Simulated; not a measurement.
## CuCl2 under changes of volume

One of the cells (46.505 Å³/atom); the others are scaled copies at fixed shape and fractional positions:

```
Cu Cl
1.0
    -2.25486    2.25486    6.85990
     2.25486   -2.25486    6.85990
     2.25486    2.25486   -6.85990
Cu Cl
1 2
Direct
  0.00000 0.00000 0.00000
  0.00000 0.50000 0.50000
  0.50000 0.00000 0.50000
```

Measurements of this composition are mostly on another form, of space group No. 12.

```yaml
Program: an electronic-structure code
Functional: r2SCAN
Potentials_or_basis: all-electron LAPW, scalar-relativistic
Cutoff: 286 eV (chosen from the basis error)
Basis_error_allowed: 0.002 eV/atom
k_mesh: 8 × 8 × 8
Occupations: fermi-dirac, width 0.05 eV
Spin: no spin polarisation
```

```tsv
volume (Å³/atom)	energy over the lowest point (meV/atom)	pressure (GPa)
43.714	8.66	1.3
44.644	2.66	0.7
45.574	0.00	0.2
46.505	0.29	-0.3
47.435	?	?
48.365	8.48	-1.1
49.295	15.83	-1.4
```

Question: What does the run at 47.435 Å³/atom give?

Answer: Energy over the lowest point 3.22 meV/atom; pressure -0.7 GPa.

Worked out: A Birch-Murnaghan fit of order 3 (a polynomial in V^(-2/3)) to the other rows has its minimum at 45.94 Å³/atom with B0 = V·E''(V) = 24 GPa and B' = 4.8 at fixed shape and positions, which overstates the stiffness. It gives 3.22 meV/atom at 47.435 Å³/atom, against the run's 3.22, and -dE/dV = -0.7 GPa, against -0.7.

Energies are extrapolated to zero smearing.

Caveats: an odd number of electrons without spin polarisation forces a metal; a magnetic or distorted state may lie lower; the run has no spin polarisation.

Time and hardware: 7 timed runs behind this (r2SCAN single point; inputs of 3 atoms) took 42 to 62 s of wall time each (median 51 s), on 2 threads of AMD EPYC 7R43 (Zen 3). Launch command: `dft run input.yaml --threads 2 --pin off --max-ram 6144MiB --backend cpu --events-out ev --progress --plain --runs-dir out`. The hosts were shared with other jobs. The program was a development build.
